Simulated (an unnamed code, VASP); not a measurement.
Two plane-wave programs on CaF2

INCAR

```
PREC = Accurate ; ENCUT = 520
EDIFF = 1E-7 ; ISMEAR = 0
SIGMA = 0.02 ; LREAL = F
LASPH = T ; NELM = 60
ALGO = Normal ; ISIF = 2
LWAVE = F ; LCHARG = F
GGA = PS ; NBANDS = 19
```

The input KPOINTS:

```
regular mesh
0
Gamma
  6 6 8
```

The input POSCAR:

```
CaF2
1.0
    3.5734555562      0.0000000000      0.0000000000
    0.0000000000      3.5734555562      0.0000000000
    0.0000000000      0.0000000000      2.9715954888
Ca F
1 2
Direct
    0.0000000000      0.0000000000      0.5000000000
    0.0000000000      0.5000000000      0.0000000000
    0.5000000000      0.0000000000      0.0000000000
```

Input for the unnamed code:

```yaml
crystal:
  lattice:
    - [3.5734555562, 0.0, 0.0]
    - [0.0, 3.5734555562, 0.0]
    - [0.0, 0.0, 2.9715954888]
  atoms:
    - { symbol: Ca, position: [0.0, 0.0, 0.5] }
    - { symbol: F, position: [0.0, 0.5, 0.0] }
    - { symbol: F, position: [0.5, 0.0, 0.0] }
basis:
  ecutwfc: 420
kpoints:
  mp_grid: { grid: [6, 6, 8] }
hamiltonian:
  xc: pbesol
scf:
  occupations: { method: gaussian, width: 0.02 }
output:
  forces: true
  stress: true
  eigenvalues: true
```

Alike in both runs: task single point; functional PBEsol; k mesh 6 × 6 × 8; occupations gaussian, width 0.02 eV; no spin polarisation.

|  | VASP | unnamed code |
| --- | --- | --- |
| version | VASP 6.6.1 | unnamed code |
| potentials or method | VASP PAW PBE potentials, release 64 (Ca_sv, F) | scalar-relativistic, plane waves, PAW |
| plane-wave cutoff (eV) | 520 | 420 |
| valence electrons in the cell | 24 | 24 |

The unnamed code gave:

* gap on the k mesh at the Fermi level (eV): 4.89
* least direct gap on the mesh (eV): 5.55
* pressure (GPa): 5.7
* largest component of the traceless stress (GPa): 4.02

Problem. Estimate VASP's values.

Solution. gap on the k mesh at the Fermi level (eV): 4.87; least direct gap on the mesh (eV): 5.53; pressure (GPa): 6.1; largest component of the traceless stress (GPa): 3.82.

Caveats: the PAW data sets were made with another functional, which shifts forces and pressure a little (VASP). A k mesh can miss the band edges.

Run times:

- unnamed code: 3.5 s of wall time on 1 thread (processor not recorded), started by `dft run input.yaml --threads 1 --pin off --max-ram 1331MiB --backend cpu --events-out ev --progress --plain --runs-dir out`.

Each run was timed once on a shared host, so it is rough. A run may also have computed things that aren't shown. The unnamed code was a development build. These times show the scale of the cost.
